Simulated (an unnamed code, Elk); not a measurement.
Density of states of InTe

```cif
data_structure
_symmetry_space_group_name_H-M 'Pm-3m'
_symmetry_Int_Tables_number 221
_cell_length_a 3.6100
_cell_length_b 3.6100
_cell_length_c 3.6100
_cell_angle_alpha 90.000
_cell_angle_beta 90.000
_cell_angle_gamma 90.000
_cell_volume 47.05
loop_
_atom_site_label
_atom_site_type_symbol
_atom_site_symmetry_multiplicity
_atom_site_Wyckoff_symbol
_atom_site_fract_x
_atom_site_fract_y
_atom_site_fract_z
_atom_site_occupancy
In1 In 1 a 0.00000 0.00000 0.00000 1
Te1 Te 1 b 0.50000 0.50000 0.50000 1
```

The runs use the primitive cell with vectors (3.610, 0.000, 0.000), (0.000, 3.610, 0.000), (0.000, 0.000, 3.610) Å, to which the k mesh refers.

The structure is cubic, space group Pm-3m (No. 221). Conventional cell: a = 3.610 Å, b = 3.610 Å, c = 3.610 Å, α = 90.00°, β = 90.00°, γ = 90.00°. In (site symmetry m-3m) is surrounded by 8 Te at 3.13 Å. Te (site symmetry m-3m) has 8 In at 3.13 Å as nearest neighbours.

The cell comes from COD entry 1537671, which wasn't checked; take it as a given geometry.

No spin–orbit coupling, which matters for the heavy atoms here.

Level of theory: DFT, TB-mBJ exchange potential with LDA correlation, all-electron APW+lo, Dirac cores, scalar-relativistic bands (Elk 11.2.3 with local patches).

Sampling and basis: a Γ-centred 9×9×9 k mesh, Fermi–Dirac smearing of 0.0816 eV, R·Kmax = 8 on the mean sphere radius, lmax = 10, no spin polarisation; the unnamed code's LAPW agrees with Elk's plain run of this crystal in finding no gap (where the two part, Elk's levels and gaps are left out).

States per eV and cell, averaged over 0.6 eV, from -12.5 to 6.4 eV, with energies (bin centres) from the Fermi level; empty bins are left out. The partial columns, the largest 5 alone, are parts inside the muffin-tin spheres by angular momentum, or the part between the spheres (interstitial), summed over atoms of an element.

| E (eV) | total | interstitial | Te p | In p | Te s | In s |
| --- | --- | --- | --- | --- | --- | --- |
| -12.3 | 0.69 | 0.20 | 0.01 | 0.01 | 0.43 | 0.02 |
| -11.7 | 0.86 | 0.23 | 0.01 | 0.02 | 0.56 | 0.01 |
| -11.1 | 0.81 | 0.19 | 0.01 | 0.01 | 0.56 | 0.01 |
| -10.5 | 0.51 | 0.10 | 0.00 | 0.00 | 0.38 | 0.00 |
| -10.0 | 0.08 | 0.01 | 0.00 | 0.00 | 0.06 | 0.00 |
| -8.2 | 0.02 | 0.01 | 0.00 | 0.00 | 0.00 | 0.00 |
| -7.6 | 0.24 | 0.11 | 0.06 | 0.00 | 0.00 | 0.07 |
| -7.1 | 0.51 | 0.23 | 0.12 | 0.01 | 0.02 | 0.13 |
| -6.5 | 0.88 | 0.38 | 0.20 | 0.03 | 0.04 | 0.21 |
| -5.9 | 1.00 | 0.42 | 0.23 | 0.04 | 0.06 | 0.22 |
| -5.3 | 0.68 | 0.29 | 0.19 | 0.04 | 0.04 | 0.11 |
| -4.8 | 0.70 | 0.32 | 0.24 | 0.06 | 0.03 | 0.04 |
| -4.2 | 0.93 | 0.42 | 0.35 | 0.08 | 0.03 | 0.03 |
| -3.6 | 0.86 | 0.37 | 0.31 | 0.07 | 0.03 | 0.05 |
| -3.0 | 0.95 | 0.39 | 0.35 | 0.06 | 0.02 | 0.08 |
| -2.4 | 1.07 | 0.43 | 0.40 | 0.06 | 0.02 | 0.12 |
| -1.9 | 1.29 | 0.49 | 0.50 | 0.07 | 0.02 | 0.16 |
| -1.3 | 1.22 | 0.44 | 0.53 | 0.06 | 0.01 | 0.12 |
| -0.7 | 1.09 | 0.38 | 0.49 | 0.05 | 0.01 | 0.11 |
| -0.1 | 0.89 | 0.31 | 0.38 | 0.05 | 0.01 | 0.10 |
| 0.5 | 0.69 | 0.26 | 0.21 | 0.07 | 0.01 | 0.10 |
| 1.0 | 0.81 | 0.30 | 0.20 | 0.09 | 0.02 | 0.15 |
| 1.6 | 0.84 | 0.32 | 0.20 | 0.11 | 0.02 | 0.13 |
| 2.2 | 0.43 | 0.22 | 0.05 | 0.10 | 0.00 | 0.02 |
| 2.8 | 0.61 | 0.30 | 0.06 | 0.15 | 0.01 | 0.02 |
| 3.3 | 1.28 | 0.61 | 0.14 | 0.32 | 0.05 | 0.04 |
| 3.9 | 1.13 | 0.54 | 0.14 | 0.26 | 0.04 | 0.03 |
| 4.5 | 1.51 | 0.72 | 0.20 | 0.36 | 0.04 | 0.02 |
| 5.1 | 1.38 | 0.67 | 0.15 | 0.34 | 0.02 | 0.02 |
| 5.7 | 1.14 | 0.54 | 0.12 | 0.29 | 0.01 | 0.02 |
| 6.2 | 1.84 | 0.83 | 0.23 | 0.51 | 0.02 | 0.03 |

Problem. Which of the resolved shells contributes most within 0.3 eV of the Fermi level?

Solution. Te p, with 40 % of all states there; In s follows with 12 %.

Wall times with 2 atoms in the input: unnamed code, 24 s on one thread of Arm Neoverse V1. The hosts were shared with other jobs. The unnamed code was a development build.
